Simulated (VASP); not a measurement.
**Input and output of a VASP r²SCAN single-point calculation on CaS (strained measured structure)**

INCAR

```
EDIFF = 1E-7
METAGGA = R2SCAN
PREC = Accurate
LWAVE = .FALSE.
LREAL = .FALSE.
ENCUT = 520
NELM = 120
LASPH = .TRUE.
ISIF = 2
ISMEAR = 0
LCHARG = .FALSE.
NSW = 0
NBANDS = 15
SIGMA = 0.01
ALGO = Normal
IBRION = -1
```

KPOINTS

```
KPOINTS created by Atomic Simulation Environment
0
Gamma
8 8 8
0 0 0
```

KPOINTS_OPT

```
special points
7
Reciprocal
0.0000000000 0.0000000000 0.0000000000 1
0.5000000000 0.0000000000 0.5000000000 1
0.6250000000 0.2500000000 0.6250000000 1
0.3750000000 0.3750000000 0.7500000000 1
0.5000000000 0.5000000000 0.5000000000 1
0.5000000000 0.2500000000 0.7500000000 1
0.0000000000 0.5000000000 0.5000000000 1
```

POSCAR

```
Ca S
 1.0000000000000000
     0.0000000000000000    2.8203107673000001    2.8203107673000001
     2.8203107673000001    0.0000000000000000    2.8203107673000001
     2.8203107673000001    2.8203107673000001    0.0000000000000000
 Ca  S
   1   1
Cartesian
  0.0000000000000000  0.0000000000000000  0.0000000000000000
  2.8203107673000001  2.8203107673000001  2.8203107673000001
```

VASP ran with the recommended PBE PAW datasets (16 valence electrons in the cell).

Command

```
mpirun -np 1 vasp_std
```

OSZICAR

```
N       E                     dE             d eps       ncg     rms          rms(c)
DAV:   1     0.107264734338E+03    0.10726E+03   -0.79556E+03   870   0.104E+03
DAV:   2    -0.176779104704E+02   -0.12494E+03   -0.11761E+03  1108   0.263E+02
DAV:   3    -0.229308700971E+02   -0.52530E+01   -0.51882E+01  1192   0.521E+01
DAV:   4    -0.232065046763E+02   -0.27563E+00   -0.27544E+00  1243   0.101E+01
DAV:   5    -0.232083061795E+02   -0.18015E-02   -0.18014E-02  1171   0.919E-01    0.488E+00
DAV:   6    -0.199204021972E+02    0.32879E+01   -0.15454E+00  1238   0.109E+01    0.444E+00
DAV:   7    -0.199317939248E+02   -0.11392E-01   -0.32551E-01  1003   0.347E+00    0.171E+00
DAV:   8    -0.199297800289E+02    0.20139E-02   -0.27493E-02   997   0.109E+00    0.902E-01
DAV:   9    -0.199308252458E+02   -0.10452E-02   -0.58975E-03   996   0.756E-01    0.258E-01
DAV:  10    -0.199308470867E+02   -0.21841E-04   -0.18775E-04  1146   0.126E-01    0.861E-02
DAV:  11    -0.199308634265E+02   -0.16340E-04   -0.14891E-04   968   0.841E-02    0.707E-02
DAV:  12    -0.199308685389E+02   -0.51124E-05   -0.10218E-05  1292   0.241E-02    0.176E-02
DAV:  13    -0.199308702673E+02   -0.17284E-05   -0.79663E-07   975   0.688E-03    0.424E-03
DAV:  14    -0.199308706908E+02   -0.42349E-06   -0.73899E-08   625   0.229E-03    0.758E-04
DAV:  15    -0.199308707625E+02   -0.71755E-07   -0.11976E-08   505   0.927E-04
   1 F= -.19930871E+02 E0= -.19930871E+02  d E =-.157693E-37
       N       E                     dE             ncg
DAV:   1     0.458420168655E+02   -0.37925E+04      210
DAV:   2    -0.755262424394E+03   -0.80110E+03      245
DAV:   3    -0.783175099662E+03   -0.27913E+02      281
DAV:   4    -0.784341822974E+03   -0.11667E+01      301
DAV:   5    -0.784352907125E+03   -0.11084E-01      302
DAV:   6    -0.784353029676E+03   -0.12255E-03      278
DAV:   7    -0.784353031067E+03   -0.13910E-05      310
DAV:   8    -0.784353031081E+03   -0.14295E-07      175
```

From OUTCAR

```
k-points           NKPTS =     29   k-points in BZ     NKDIM =     29   number of bands    NBANDS=     15

   NELECT =      16.0000    total number of electrons

   dimension x,y,z NGX =    30 NGY =   30 NGZ =   30
   dimension x,y,z NGXF=    60 NGYF=   60 NGZF=   60

  energy-cutoff  :      520.00
  volume of cell :       44.87
      direct lattice vectors                 reciprocal lattice vectors
     0.000000000  2.820310767  2.820310767    -0.177285427  0.177285427  0.177285427
     2.820310767  0.000000000  2.820310767     0.177285427 -0.177285427  0.177285427
     2.820310767  2.820310767  0.000000000     0.177285427  0.177285427 -0.177285427

 k-points in reciprocal lattice and weights: KPOINTS created by Atomic Simulation Env
   0.00000000  0.00000000  0.00000000       0.002
   0.12500000  0.00000000  0.00000000       0.016
   0.25000000  0.00000000  0.00000000       0.016
   0.37500000  0.00000000  0.00000000       0.016
   0.50000000  0.00000000  0.00000000       0.008
   0.12500000  0.12500000  0.00000000       0.012
   0.25000000  0.12500000  0.00000000       0.047
   0.37500000  0.12500000  0.00000000       0.047
   ...

 E-fermi :   2.7838

 k-point     1 :       0.0000    0.0000    0.0000
  band No.  band energies     occupation
      1     -37.9219      2.00000
      2     -18.0262      2.00000
      3     -18.0262      2.00000
      4     -18.0262      2.00000
      5      -9.1974      2.00000
      6       2.6962      2.00000
      7       2.6962      2.00000
      8       2.6962      2.00000
      9       7.3605      0.00000
     10       7.3605      0.00000
     11       7.3605      0.00000
     12       7.8175      0.00000
     13       8.0215      0.00000
     14       8.0215      0.00000
     15      14.3666      0.00000

 k-point     2 :       0.1250    0.0000    0.0000
  band No.  band energies     occupation
      1     -37.9200      2.00000
      2     -18.0558      2.00000
      3     -18.0282      2.00000
      4     -18.0282      2.00000
      5      -9.0782      2.00000
      6       2.0397      2.00000
      7       2.4614      2.00000
      8       2.4614      2.00000
      9       7.4045      0.00000
     10       7.6081      0.00000
     11       7.6081      0.00000
     12       8.4581      0.00000
     13       8.4581      0.00000
     14       8.5433      0.00000
     15      14.5210      0.00000

 k-point     3 :       0.2500    0.0000    0.0000
  band No.  band energies     occupation
      1     -37.9154      2.00000
      2     -18.1259      2.00000
      3     -18.0331      2.00000
      4     -18.0330      2.00000
      5      -8.7757      2.00000
      6       0.8347      2.00000
      7       1.9948      2.00000
      8       1.9948      2.00000
      9       7.5529      0.00000
     10       8.2390      0.00000
     11       8.2391      0.00000
     12       9.5549      0.00000
     13       9.5549      0.00000
     14       9.8937      0.00000
     15      13.9516      0.00000

 k-point     4 :       0.3750    0.0000    0.0000
  band No.  band energies     occupation
      1     -37.9107      2.00000
      2     -18.1939      2.00000
      3     -18.0379      2.00000
      4     -18.0378      2.00000
      5      -8.4465      2.00000
      6      -0.1401      2.00000
      7       1.6162      2.00000
      8       1.6163      2.00000
      9       8.0157      0.00000
     10       9.0876      0.00000
     11       9.0876      0.00000
     12      10.0942      0.00000
     13      10.8213      0.00000
     14      10.8213      0.00000
     15      13.3801      0.00000

 k-point     5 :       0.5000    0.0000    0.0000
  band No.  band energies     occupation
      1     -37.9088      2.00000
      2     -18.2214      2.00000
      3     -18.0399      2.00000
      4     -18.0398      2.00000
      5      -8.2998      2.00000
      6      -0.5115      2.00000
      7       1.4768      2.00000
      8       1.4768      2.00000
      9       8.5456      0.00000
     10       9.4829      0.00000
     11       9.6071      0.00000
     12       9.6071      0.00000
     13      11.7132      0.00000
     14      11.7133      0.00000
     15      12.2595      0.00000

 k-point     6 :       0.1250    0.1250    0.0000
  band No.  band energies     occupation
      1     -37.9194      2.00000
      2     -18.0540      2.00000
      3     -18.0342      2.00000
      4     -18.0342      2.00000
      5      -9.0470      2.00000
      6       1.7894      2.00000
      7       2.4888      2.00000
      8       2.4888      2.00000
      9       6.9734      0.00000
     10       7.9685      0.00000
     11       7.9685      0.00000
     12       8.1250      0.00000
     13       8.1410      0.00000
     14       9.4375      0.00000
     15      14.7261      0.00000

 k-point     7 :       0.2500    0.1250    0.0000
  band No.  band energies     occupation
      1     -37.9156      2.00000
      2     -18.1041      2.00000
      3     -18.0418      2.00000
      4     -18.0381      2.00000
      5      -8.8281      2.00000
      6       0.9877      2.00000
      7       2.0696      2.00000
      8       2.1756      2.00000
      9       6.9352      0.00000
     10       8.3869      0.00000
     11       8.4362      0.00000
     12       8.8559      0.00000
     13       8.9743      0.00000
     14      10.7476      0.00000
     15      14.2460      0.00000

 k-point     8 :       0.3750    0.1250    0.0000
  band No.  band energies     occupation
      1     -37.9110      2.00000
      2     -18.1676      2.00000
      3     -18.0467      2.00000
      4     -18.0452      2.00000
      5      -8.5325      2.00000
      6       0.1741      2.00000
      7       1.5730      2.00000
      8       1.7818      2.00000
      9       7.3657      0.00000
     10       9.1005      0.00000
     11       9.2114      0.00000
     12       9.8419      0.00000
     13       9.9455      0.00000
     14      11.3650      0.00000
     15      13.1786      0.00000

 k-point     9 :       0.5000    0.1250    0.0000
  band No.  band energies     occupation
      1     -37.9082      2.00000
      2     -18.2054      2.00000
      3     -18.0539      2.00000
      4     -18.0459      2.00000
      5      -8.3341      2.00000
      6      -0.3037      2.00000
      7       1.3395      2.00000
      8       1.5271      2.00000
      9       8.1420      0.00000
     10       9.4503      0.00000
     11       9.6831      0.00000
     12       9.8859      0.00000
     13      10.8401      0.00000
     14      11.5872      0.00000
     15      12.4247      0.00000

 k-point    10 :      -0.3750    0.1250    0.0000
  band No.  band energies     occupation
      1     -37.9088      2.00000
      2     -18.1973      2.00000
      3     -18.0585      2.00000
      4     -18.0399      2.00000
      5      -8.3708      2.00000
      6      -0.2132      2.00000
      7       1.4184      2.00000
      8       1.5084      2.00000
      9       8.2814      0.00000
     10       9.1380      0.00000
     11       9.4429      0.00000
     12      10.0588      0.00000
     13      10.3738      0.00000
     14      11.7007      0.00000
     15      13.0775      0.00000

 k-point    11 :      -0.2500    0.1250    0.0000
  band No.  band energies     occupation
      1     -37.9125      2.00000
      2     -18.1489      2.00000
      3     -18.0551      2.00000
      4     -18.0323      2.00000
      5      -8.6162      2.00000
      6       0.4166      2.00000
      7       1.7326      2.00000
      8       1.7696      2.00000
      9       7.7721      0.00000
     10       8.3353      0.00000
     11       9.0373      0.00000
     12       9.1975      0.00000
     13      10.4184      0.00000
     14      10.7608      0.00000
     15      13.8794      0.00000

 k-point    12 :      -0.1250    0.1250    0.0000
  band No.  band energies     occupation
      1     -37.9172      2.00000
      2     -18.0899      2.00000
      3     -18.0428      2.00000
      4     -18.0274      2.00000
      5      -8.9063      2.00000
      6       1.3153      2.00000
      7       2.1183      2.00000
      8       2.2397      2.00000
      9       7.5125      0.00000
     10       7.7601      0.00000
     11       8.2518      0.00000
     12       8.3110      0.00000
     13       9.4412      0.00000
     14       9.7086      0.00000
     15      14.4162      0.00000

 k-point    13 :       0.2500    0.2500    0.0000
  band No.  band energies     occupation
      1     -37.9132      2.00000
      2     -18.1099      2.00000
      3     -18.0535      2.00000
      4     -18.0535      2.00000
      5      -8.7476      2.00000
      6       0.6673      2.00000
      7       2.1405      2.00000
      8       2.1405      2.00000
      9       6.2293      0.00000
     10       8.4471      0.00000
     11       8.7288      0.00000
     12       9.2568      0.00000
     13       9.2568      0.00000
     14      12.0859      0.00000
     15      13.5756      0.00000

 ...

  Total        0.6238286      0.6238286      0.6238286      0.0000000      0.0000000     -0.0000000
  in kB       22.2769127     22.2769127     22.2769127      0.0000000      0.0000000     -0.0000000
  external PRESSURE =      22.2769127 kB  Pullay stress =       0.0000000 kB

 POSITION                                       TOTAL-FORCE (eV/Angst)
 -----------------------------------------------------------------------------------
      0.00000      0.00000      0.00000         0.000000      0.000000      0.000000
      2.82031      2.82031      2.82031         0.000000      0.000000     -0.000000
 -----------------------------------------------------------------------------------
    total drift:                               -0.000000      0.000000      0.000000

  FREE ENERGIE OF THE ION-ELECTRON SYSTEM (eV)
  ---------------------------------------------------
  free  energy   TOTEN  =       -19.9308707625 eV

  energy  without entropy=      -19.9308707625  energy(sigma->0) =      -19.93087076
```

* gap between bands v and c: 2.73 eV
* least direct gap: 3.58 eV
* pressure: 2.2 GPa

Band v is the last that the valence electrons fill when counted band by band, and c is the next.

The run took about 88 s on one core of a shared host (Intel Xeon Platinum 8488C) and held 0.18 GiB at most.
